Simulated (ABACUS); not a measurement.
The system is ZnS.

```
Zn S
1.0
    -2.70200    0.00000    2.70200
     0.00000    2.70200    2.70200
    -2.70200    2.70200    0.00000
Zn S
1 1
Direct
  0.25000 0.25000 0.25000
  0.00000 0.00000 0.00000
```

Base run:

```yaml
Program: ABACUS 3.10.1
Functional: LDA
Potentials_or_basis: PseudoDojo NC SR 0.4.1 LDA stringent
Cutoff: 1143 eV
Density_cutoff: 4572 eV
Basis: plane waves
k_mesh: 7 × 7 × 7
Occupations: fermi-dirac, width 0.05 eV
Spin: no spin polarisation
```

Its results: band gap on the k mesh 1.86 eV, direct.

Problem. The run is repeated on the same cell with these changes: functional from LDA to BP86; potentials or basis from PseudoDojo NC SR 0.4.1 LDA stringent to PseudoDojo NC SR 0.4.1 PBE standard. What comes out?

Solution. Band gap on the k mesh 2.05 eV, direct.

Caveats: an odd mesh through Γ misses points on the zone boundary, where band edges often lie.

Not every run made on this cell is shown here.

Wall time of the runs with 2 atoms in the input: LDA band structure, 4.7 s on 4 MPI ranks of AMD EPYC 9R45 (Zen 5); BP86 band structure, 5.6 s on 4 MPI ranks of Intel Xeon 6975P-C (Granite Rapids). This isn't a like-for-like benchmark. The hosts were shared with other jobs, which can slow a run.
